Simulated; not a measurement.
# BN: one cell under several functionals

Aim: hold the geometry of BN and change the functional (LDA, PBEsol, r²SCAN), with LAPW and PAW, to see how pressure and electronic structure move.

Computed with an electronic-structure code (DFT, scalar-relativistic, functionals as named in each step, unless a step's input says otherwise).

1 further run of the same task is left out (set aside as unsound or not needed).

**The experiment to reproduce.**

The values concern zinc-blende BN, $F\bar{4}3m$. X-ray diffraction on micron-sized single crystals at 295 K and ambient pressure gives $a = 3.6152 \pm 0.0002$ Å [1]. Powder diffraction on material grown at high pressure and temperature gives $3.616 \pm 0.002$ Å [2], in agreement. Zero-point motion expands this light, stiff lattice by roughly 0.01 Å, and warming to room temperature adds much less, so a static calculation should come out smaller by about that amount.

Compression of single crystals in a diamond anvil cell at 295 K, fitted with the Vinet form, gives $B_0 = 395 \pm 2$ GPa and $B_0' = 3.62 \pm 0.05$ [1]. These uncertainties belong to the fit; the absolute accuracy depends mainly on the ruby pressure standard, here the H2005 scale [1]. Brillouin scattering, quoted from earlier work, gives $400 \pm 20$ GPa [1], a looser check that is independent of that scale. Zero-point motion softens the crystal, so the static bulk modulus is higher by a few percent.

The zone-centre TO mode lies at $1053.93 \pm 0.10$ cm$^{-1}$ at room temperature, a Raman value quoted from earlier work [1]. A mixed-phase film about 20 nm thick on diamond shows it near 1053 cm$^{-1}$ [3]. The TO mode Grüneisen parameter, averaged over isotherms from 300 to 723 K, is $1.257 \pm 0.005$ [1].

Two energies associated with LO phonons are not zone-centre frequencies. Electron energy loss without momentum resolution gives 143 meV at room temperature [4]. Phonon replicas of the PF-1 defect emission at 150 K are spaced by $141 \pm 6$ meV, assigned to the LO mode with the help of a calculated phonon density of states [4]. The usual zone-centre LO energy is near 160 meV, so both are better compared with the density of states.

X-ray absorption peaks, quoted from earlier work, lie at 194.5 and 198.0 eV for the B K-edge and at 406.0, 409.0 and 411.0 eV for the N K-edge [2]. Their separations test a core-hole calculation more directly than the absolute energies, which also depend on edge alignment.

Sources

[1] "Equation of state of cubic boron nitride at high pressures and temperatures" (2007, arXiv:cond-mat/0702656)
[2] "Cubic boron nitride: an experimental and theoretical ELNES study" (2001, arXiv:cond-mat/0101290)
[3] "Structural, optical, and thermal properties of BN thin films grown on diamond via pulsed laser deposition" (2023, arXiv:2305.13306)
[4] "Cubic BN optical gap and intragap optically active defects" (2018, arXiv:1806.11446)

Compared below:

A printed reference work, monograph reports, for a bulk crystal of BN at 300 K: band gap 6.4 eV (indirect).

How close the calculation comes is told below.

**1. The structure to begin with**

The structure is cubic, space group F-43m (No. 216). Conventional cell: a = 3.625 Å, b = 3.625 Å, c = 3.625 Å, α = 90.00°, β = 90.00°, γ = 90.00°. B (site symmetry -43m) is surrounded by 4 N at 1.57 Å. Around N (site symmetry -43m) lie 4 B at 1.57 Å.

As a file:

```
CELL_PARAMETERS angstrom
0.00000 1.81235 1.81235
1.81235 0.00000 1.81235
1.81235 1.81235 0.00000
ATOMIC_POSITIONS crystal
B 0.00000 0.00000 0.00000
N 0.25000 0.25000 0.25000
```

Atoms are numbered in the order of the input: B1, N2.

**2. LDA, LAPW**

File input.yaml:

```yaml
crystal:
  lattice:
    - [0.0, 1.8123531715, 1.8123531715]
    - [1.8123531715, 0.0, 1.8123531715]
    - [1.8123531715, 1.8123531715, 0.0]
  atoms:
    - { symbol: B, position: [0.0, 0.0, 0.0] }
    - { symbol: "N", position: [0.25, 0.25, 0.25] }
kpoints:
  mp_grid: { grid: [16, 16, 16] }
  band_path:
    path:
      - [0.0, 0.0, 0.0]
      - [-0.5, -0.5, 0.0]
      - [-0.375, -0.375, 0.25]
      - [-0.375, 0.0, 0.375]
      - [0.0, 0.0, 0.0]
      - [0.0, 0.0, 0.5]
      - [-0.5, -0.25, 0.25]
      - [-0.5, -0.5, 0.0]
    npoints: 5
scf:
  occupations: { method: fermi_dirac, width: 0.03 }
hamiltonian:
  xc: lda
  pseudopotentials: { kind: all_electron, lapw: { basis_error: 0.00025 } }
output:
  forces: true
  stress: true
  eigenvalues: true
```

Command:

```console
$ dft run input.yaml --threads 1 --pin off --max-ram 2048MiB --backend cpu --events-out ev --progress --plain --runs-dir out
```

Log, cut to the lines that bear on the results:

```text
LAPW: plane waves up to 11.808 Å⁻¹, error target 2.5e-4 eV per atom; small_component_spin mean_spin; B in spheres of 0.745 Å, 5 of its electrons in bands, Dirac shells []; N in spheres of 0.825 Å, 7 of its electrons in bands, Dirac shells []
[...]
Pseudopotentials: kind: all_electron
Pseudopotential: B, LAPW, valence charge 5, Koelling and Harmon's equation, gaussian nucleus
Pseudopotential: N, LAPW, valence charge 7, Koelling and Harmon's equation, gaussian nucleus
Functional definition: SPW92
[...]
Crystal: 2 atoms, lattice volume = 11.906 Å³
Basis set: ecut = 531.2461845078491 eV, 331 PW (Γ), exchange–correlation at level 2
Bands: 10, of which v1, the nominal top of the filled ones, is band 6 counted from 1 (5 counted from 0)
Symmetry: 24 space group operations
Space group: F-43m (ITA 216), of the structure as read, at distance tolerance 2.3e-5 Å
k-points: 145 of 4096 (time reversal used)
[...]
SCF iter   1: F=—  HF=-2154.000665 eV  |F-HF|=—  |Δ(HF+E_count)|=         —  Δρ=1.53e-1  dr2=2.23e0  ethr=1.86e-2  ⟨swp⟩=2.0  Hψ=11185  notcnv=0
[...]
SCF iter   7: F=-2152.939846 eV  HF=-2152.939846 eV  |F-HF|=6.78e-11  |Δ(HF+E_count)|=   4.03e-8  Δρ=2.72e-6  dr2=5.86e-10  ethr=2.63e-9  ⟨swp⟩=2.7  Hψ=3928  notcnv=0
[...]
NSCF: frozen V_eff on 36 k-points
SCF converged after 7 iterations
Free energy (F): -2152.939846 eV
[...]
E sigma→0 (E₀):  -2152.939846 eV
Fermi energy:    13.254470 eV
[...]
--- Forces (eV/Å), atoms counted from 1 ---
  atom   1  B      0.00000000    -0.00000000     0.00000000
  atom   2  N     -0.00000000    -0.00000000    -0.00000000
[...]
--- Stress (GPa, compression-positive) ---
      -13.721348       0.000000       0.000000
        0.000000     -13.721348       0.000000
        0.000000       0.000000     -13.721348
  P = ⅓ Tr σ = -13.7213 GPa (-137.213 kbar)
--- Band table (eV; the first three rows and the last of 145) ---
  k-point 0: bands = ["-360.6698", "-159.2638", "-8.9007", "11.0787", "11.0787", "11.0787", "19.7309", "19.7309", "19.7309", "21.3788"]
[...]
```

Wall time 19 s (1 thread, shared host).

In short: pressure -13.72 GPa; gap 4.34 eV, indirect from Γ to X.

**3. LDA, PAW**

Edit input.yaml of step 2 so:

```diff
@@ -25,3 +25,3 @@
   xc: lda
-  pseudopotentials: { kind: all_electron, lapw: { basis_error: 0.00025 } }
+  pseudopotentials: { kind: paw }
 output:
@@ -30 +30,6 @@
   eigenvalues: true
+  efg: { contact_densities: true }
+  write_density: true
+  write_potential: true
+  elf: true
+  volumetric_format: npy
```

Command:

```console
$ dft run input.yaml --threads 1 --pin off --max-ram 2048MiB --backend cpu --events-out ev --progress --plain --runs-dir out
```

Log, cut to the lines that bear on the results:

```text
[...]
Pseudopotentials: kind: paw
Pseudopotential: B, paw, valence charge 3, recommended cutoff 420 eV (normal)
Pseudopotential: N, paw, valence charge 5, recommended cutoff 420 eV (normal)
[... 1 set-up line as earlier in the session ...]
[...]
Crystal: 2 atoms, lattice volume = 11.906 Å³
Basis set: ecut = 420 eV, 259 PW (Γ)
Bands: 8, of which v1, the nominal top of the filled ones, is band 4 counted from 1 (3 counted from 0)
[... 2 set-up lines as earlier in the session ...]
k-points: 145 of 4096 (time reversal used)
[...]
SCF iter   1: F=—  HF=-526.450971 eV  |F-HF|=—  |Δ(HF+E_count)|=         —  Δρ=7.24e-3  dr2=4.53e-3  ethr=1.77e-3  ⟨swp⟩=4.4  Hψ=7338  notcnv=0
[...]
SCF iter   6: F=-526.449585 eV  HF=-526.449585 eV  |F-HF|=9.19e-11  |Δ(HF+E_count)|=   2.34e-8  Δρ=3.64e-6  dr2=6.19e-10  ethr=1.25e-9  ⟨swp⟩=7.5  Hψ=5972  notcnv=0
[...]
E sigma→0 (E₀):  -526.449585 eV
Fermi energy:    12.973789 eV
[...]
--- Forces (eV/Å), atoms counted from 1 ---
  atom   1  B      0.00000000    -0.00000000     0.00000000
  atom   2  N     -0.00000000    -0.00000000    -0.00000000
[...]
--- Stress (GPa, compression-positive) ---
      -13.833267       0.000000      -0.000000
        0.000000     -13.833267       0.000000
       -0.000000       0.000000     -13.833267
  P = ⅓ Tr σ = -13.8333 GPa (-138.333 kbar)
--- PAW observables at the nuclei: V_zz in 10²¹ V/m², potentials from the cell's mean, atoms counted from 1 ---
  atom   1  B  V_zz =    +0.000000   η = 0.0000   by run symmetry: forbidden
            electrostatic potential = -327.566630 V   contact ρ = 475.112514 e/Å³
  atom   2  N  V_zz =    +0.000000   η = 0.0000   by run symmetry: forbidden
            electrostatic potential = -517.614255 V   contact ρ = 1387.486647 e/Å³
--- Band table (eV; the first three rows and the last of 145) ---
  k-point 0: bands = ["-9.1893", "10.7939", "10.7939", "10.7939", "19.4529", "19.4529", "19.4529", "21.0758"]
[...]
```

It took 2.7 s on 1 thread, shared host.

In short: pressure -13.83 GPa; gap 4.35 eV, indirect from Γ to X.

**4. PBEsol, LAPW**

Edit input.yaml of step 3 so:

```diff
@@ -24,4 +24,4 @@
 hamiltonian:
-  xc: lda
-  pseudopotentials: { kind: paw }
+  xc: pbesol
+  pseudopotentials: { kind: all_electron, lapw: { basis_error: 0.00025 } }
 output:
@@ -30,6 +30 @@
   eigenvalues: true
-  efg: { contact_densities: true }
-  write_density: true
-  write_potential: true
-  elf: true
-  volumetric_format: npy
```

Command:

```console
$ dft run input.yaml --threads 1 --pin off --max-ram 2048MiB --backend cpu --events-out ev --progress --plain --runs-dir out
```

Log, cut to the lines that bear on the results:

```text
LAPW: plane waves up to 11.781 Å⁻¹, error target 2.5e-4 eV per atom; small_component_spin mean_spin; B in spheres of 0.744 Å, 5 of its electrons in bands, Dirac shells []; N in spheres of 0.826 Å, 7 of its electrons in bands, Dirac shells []
[...]
[... 3 set-up lines as earlier in the session ...]
Functional definition: PBEsol
[...]
Crystal: 2 atoms, lattice volume = 11.906 Å³
Basis set: ecut = 528.803322236321 eV, 331 PW (Γ), exchange–correlation at level 2
Bands: 10, of which v1, the nominal top of the filled ones, is band 6 counted from 1 (5 counted from 0)
[... 2 set-up lines as earlier in the session ...]
[...]
the basis was enlarged: its passes take 52.2 KiB over the memory plan, 1 of 1 planned eigensolver slots
[...]
SCF iter   7: F=-2160.257242 eV  HF=-2160.257242 eV  |F-HF|=1.37e-10  |Δ(HF+E_count)|=   5.05e-8  Δρ=3.93e-6  dr2=1.41e-9  ethr=9.20e-9  ⟨swp⟩=2.1  Hψ=3788  notcnv=0
[...]
NSCF: frozen V_eff on 36 k-points
SCF converged after 7 iterations
Free energy (F): -2160.257242 eV
[...]
E sigma→0 (E₀):  -2160.257242 eV
Fermi energy:    13.430622 eV
[...]
--- Forces (eV/Å), atoms counted from 1 ---
  atom   1  B      0.00000000     0.00000000     0.00000000
  atom   2  N     -0.00000000     0.00000000     0.00000000
[...]
--- Stress (GPa, compression-positive) ---
       -5.901851      -0.000000       0.000000
       -0.000000      -5.901851       0.000000
        0.000000       0.000000      -5.901851
  P = ⅓ Tr σ = -5.9019 GPa (-59.019 kbar)
--- Band table (eV; the first three rows and the last of 145) ---
  k-point 0: bands = ["-362.3342", "-160.1678", "-8.8691", "11.2882", "11.2882", "11.2882", "20.0156", "20.0156", "20.0156", "21.4276"]
[...]
```

It took 19 s on 1 thread, shared host.

In short: pressure -5.90 GPa; gap 4.28 eV, indirect from Γ to X.

**5. PBEsol, PAW**

Edit input.yaml of step 4 so:

```diff
@@ -25,3 +25,3 @@
   xc: pbesol
-  pseudopotentials: { kind: all_electron, lapw: { basis_error: 0.00025 } }
+  pseudopotentials: { kind: paw }
 output:
@@ -30 +30,2 @@
   eigenvalues: true
+  efg: { contact_densities: true }
```

Command:

```console
$ dft run input.yaml --threads 1 --pin off --max-ram 2048MiB --backend cpu --events-out ev --progress --plain --runs-dir out
```

Log, cut to the lines that bear on the results:

```text
[...]
[... 4 set-up lines as earlier in the session ...]
[...]
Crystal: 2 atoms, lattice volume = 11.906 Å³
Basis set: ecut = 420 eV, 259 PW (Γ), exchange–correlation on 36×36×36 points (8 copies of the dense FFT grid, shifted against one another)
Bands: 8, of which v1, the nominal top of the filled ones, is band 4 counted from 1 (3 counted from 0)
[... 2 set-up lines as earlier in the session ...]
k-points: 145 of 4096 (time reversal used)
[...]
SCF iter   1: F=—  HF=-533.835317 eV  |F-HF|=—  |Δ(HF+E_count)|=         —  Δρ=8.76e-3  dr2=7.08e-3  ethr=1.77e-3  ⟨swp⟩=4.4  Hψ=7353  notcnv=0
[...]
E sigma→0 (E₀):  -533.833009 eV
Fermi energy:    13.149940 eV
[...]
--- Forces (eV/Å), atoms counted from 1 ---
  atom   1  B      0.00000000    -0.00000000     0.00000000
  atom   2  N     -0.00000000    -0.00000000     0.00000000
[...]
--- Stress (GPa, compression-positive) ---
       -5.914840      -0.000000      -0.000000
       -0.000000      -5.914840       0.000000
       -0.000000       0.000000      -5.914840
  P = ⅓ Tr σ = -5.9148 GPa (-59.148 kbar)
--- PAW observables at the nuclei: V_zz in 10²¹ V/m², potentials from the cell's mean, atoms counted from 1 ---
  atom   1  B  V_zz =    -0.000000   η = 0.0000   by run symmetry: forbidden
            electrostatic potential = -327.397878 V   contact ρ = 481.150161 e/Å³
  atom   2  N  V_zz =    +0.000000   η = 0.0000   by run symmetry: forbidden
            electrostatic potential = -517.390881 V   contact ρ = 1401.131294 e/Å³
--- Band table (eV; the first three rows and the last of 145) ---
  k-point 0: bands = ["-9.1557", "11.0051", "11.0051", "11.0051", "19.7374", "19.7374", "19.7374", "21.1170"]
[...]
```

Run time: 2.7 s. Hardware: 1 thread, shared host.

This run gives: pressure -5.91 GPa; gap 4.28 eV, indirect from Γ to X.

**6. r²SCAN, LAPW**

Edit input.yaml of step 5 so:

```diff
@@ -24,4 +24,4 @@
 hamiltonian:
-  xc: pbesol
-  pseudopotentials: { kind: paw }
+  xc: r2scan
+  pseudopotentials: { kind: all_electron, lapw: { basis_error: 0.00025 } }
 output:
@@ -30,2 +30 @@
   eigenvalues: true
-  efg: { contact_densities: true }
```

Command:

```console
$ dft run input.yaml --threads 1 --pin off --max-ram 2048MiB --backend cpu --events-out ev --progress --plain --runs-dir out
```

Log, cut to the lines that bear on the results:

```text
LAPW: plane waves up to 11.777 Å⁻¹, error target 2.5e-4 eV per atom; small_component_spin mean_spin; B in spheres of 0.743 Å, 5 of its electrons in bands, Dirac shells []; N in spheres of 0.826 Å, 7 of its electrons in bands, Dirac shells []
[...]
[... 3 set-up lines as earlier in the session ...]
Functional definition: r2SCAN
[...]
Crystal: 2 atoms, lattice volume = 11.906 Å³
Basis set: ecut = 528.4774222804313 eV, 331 PW (Γ), exchange–correlation at level 3
Bands: 10, of which v1, the nominal top of the filled ones, is band 6 counted from 1 (5 counted from 0)
[... 2 set-up lines as earlier in the session ...]
[...]
the basis was enlarged: its passes take 861.3 KiB over the memory plan, 1 of 1 planned eigensolver slots
[...]
SCF iter   6: F=-2170.445472 eV  HF=-2170.445472 eV  |F-HF|=2.88e-8  |Δ(HF+E_count)|=   2.80e-6  Δρ=1.50e-5  dr2=6.73e-9  dr2_τ=1.37e-8  ethr=1.22e-8  ⟨swp⟩=3.0  Hψ=4351  notcnv=0
[...]
NSCF: frozen V_eff on 36 k-points
SCF converged after 6 iterations
Free energy (F): -2170.445472 eV
[...]
E sigma→0 (E₀):  -2170.445472 eV
Fermi energy:    13.652938 eV
[...]
--- Forces (eV/Å), atoms counted from 1 ---
  atom   1  B      0.00000000     0.00000000     0.00000000
  atom   2  N     -0.00000000     0.00000000     0.00000000
[...]
--- Stress (GPa, compression-positive) ---
       -4.717432       0.000000      -0.000000
        0.000000      -4.717432       0.000000
       -0.000000       0.000000      -4.717432
  P = ⅓ Tr σ = -4.7174 GPa (-47.174 kbar)
--- Band table (eV; the first three rows and the last of 145) ---
  k-point 0: bands = ["-368.5297", "-164.7102", "-10.0378", "11.1596", "11.1596", "11.1596", "20.6661", "20.6661", "20.6661", "22.0787"]
[...]
```

It took 22 s on 1 thread, shared host.

Read from it: pressure -4.72 GPa; gap 4.98 eV, indirect from Γ to X.

**7. r²SCAN, PAW**

Edit input.yaml of step 6 so:

```diff
@@ -25,3 +25,3 @@
   xc: r2scan
-  pseudopotentials: { kind: all_electron, lapw: { basis_error: 0.00025 } }
+  pseudopotentials: { kind: paw }
 output:
@@ -30 +30,2 @@
   eigenvalues: true
+  efg: { contact_densities: true }
```

Command:

```console
$ dft run input.yaml --threads 1 --pin off --max-ram 2048MiB --backend cpu --events-out ev --progress --plain --runs-dir out
```

Log, cut to the lines that bear on the results:

```text
[...]
[... 1 set-up line as earlier in the session ...]
Pseudopotential: B, paw, valence charge 3, recommended cutoff 500 eV (meta_gga)
Pseudopotential: N, paw, valence charge 5, recommended cutoff 500 eV (meta_gga)
[... 1 set-up line as earlier in the session ...]
[...]
Crystal: 2 atoms, lattice volume = 11.906 Å³
Basis set: ecut = 500 eV, 307 PW (Γ), exchange–correlation on 80×80×80 points (64 copies of the dense FFT grid, shifted against one another)
Bands: 8, of which v1, the nominal top of the filled ones, is band 4 counted from 1 (3 counted from 0)
[... 2 set-up lines as earlier in the session ...]
k-points: 145 of 4096 (time reversal used)
[...]
SCF iter   1: F=—  HF=-543.913811 eV  |F-HF|=—  |Δ(HF+E_count)|=         —  Δρ=1.18e-2  dr2=1.27e-2  dr2_τ=3.18e-1  ethr=1.77e-3  ⟨swp⟩=4.7  Hψ=7797  notcnv=0
[...]
E sigma→0 (E₀):  -544.004419 eV
Fermi energy:    13.377352 eV
[...]
--- Forces (eV/Å), atoms counted from 1 ---
  atom   1  B      0.00000000    -0.00000000     0.00000000
  atom   2  N     -0.00000000     0.00000000     0.00000000
[...]
--- Stress (GPa, compression-positive) ---
       -4.757507       0.000000      -0.000000
        0.000000      -4.757507       0.000000
       -0.000000       0.000000      -4.757507
  P = ⅓ Tr σ = -4.7575 GPa (-47.575 kbar)
--- PAW observables at the nuclei: V_zz in 10²¹ V/m², potentials from the cell's mean, atoms counted from 1 ---
  atom   1  B  V_zz =    -0.000000   η = 0.0000   by run symmetry: forbidden
            electrostatic potential = -326.996457 V   contact ρ = 484.389405 e/Å³
  atom   2  N  V_zz =    -0.000000   η = 0.0000   by run symmetry: forbidden
            electrostatic potential = -517.696709 V   contact ρ = 1407.881053 e/Å³
--- Band table (eV; the first three rows and the last of 145) ---
  k-point 0: bands = ["-10.3155", "10.8801", "10.8801", "10.8801", "20.4047", "20.4047", "20.4047", "21.7612"]
[...]
```

Run time: 4.9 s. Hardware: 1 thread, shared host.

Read from it: pressure -4.76 GPa; gap 4.99 eV, indirect from Γ to X.

**8. Functionals side by side**

| run | pressure (GPa) | gap (eV) | SCF cycles, all passes | time |
| --- | --- | --- | --- | --- |
| LDA, LAPW | -13.72 | 4.34 | 7 | 19 s |
| LDA, PAW | -13.83 | 4.35 | 6 | 2.7 s |
| PBEsol, LAPW | -5.90 | 4.28 | 7 | 19 s |
| PBEsol, PAW | -5.91 | 4.28 | 6 | 2.7 s |
| r²SCAN, LAPW | -4.72 | 4.98 | 6 | 22 s |
| r²SCAN, PAW | -4.76 | 4.99 | 6 | 4.9 s |

Highest filled and lowest empty level at the labelled points (eV from each run's valence-band top):

| point | LDA top | LDA bottom | PBEsol top | PBEsol bottom | r²SCAN top | r²SCAN bottom |
| --- | --- | --- | --- | --- | --- | --- |
| Γ | 0.00 | 8.65 | 0.00 | 8.73 | 0.00 | 9.51 |
| X | -4.89 | 4.34 | -4.90 | 4.28 | -5.05 | 4.98 |
| U | -4.06 | 6.78 | -4.07 | 6.73 | -4.20 | 7.49 |
| K | -4.06 | 6.78 | -4.07 | 6.73 | -4.20 | 7.49 |
| Γ | 0.00 | 8.65 | 0.00 | 8.73 | 0.00 | 9.51 |
| L | -1.93 | 10.10 | -1.93 | 9.99 | -2.00 | 10.68 |
| W | -6.51 | 9.40 | -6.53 | 9.41 | -6.62 | 10.30 |
| X | -4.89 | 4.34 | -4.90 | 4.28 | -5.05 | 4.98 |

**9. Results**

| quantity | value |
| --- | --- |
| pressure, LDA (LAPW) | -13.72 GPa |
| pressure, PBEsol (LAPW) | -5.90 GPa |
| pressure, r²SCAN (LAPW) | -4.72 GPa |
| gap, LDA | 4.34 eV |
| gap, PBEsol | 4.28 eV |
| gap, r²SCAN | 4.98 eV |

**Reading.** At the same cell the pressure rises in the order LDA (-13.7 GPa) < PBEsol (-5.9 GPa) < r²SCAN (-4.7 GPa) (LAPW): the lower it is, the smaller the cell that the functional wants. Gaps: PBEsol 4.28, LDA 4.34, r²SCAN 4.98 eV. These are Kohn-Sham gaps; semilocal ones mostly lie below the measured gap. For PBEsol: A measured gap of BN is 6.4 eV (indirect; 300 K; a printed reference work, monograph); the calculated 4.28 eV misses it by -33.2 %. Semilocal functionals fall short of gaps. The calculation has no temperature and no excitons. The other levels miss it by -32 % (LDA), -22 % (r²SCAN). Over the pairs set side by side here (LDA, PBEsol, r²SCAN), PAW stays within 0.11 GPa of LAPW.
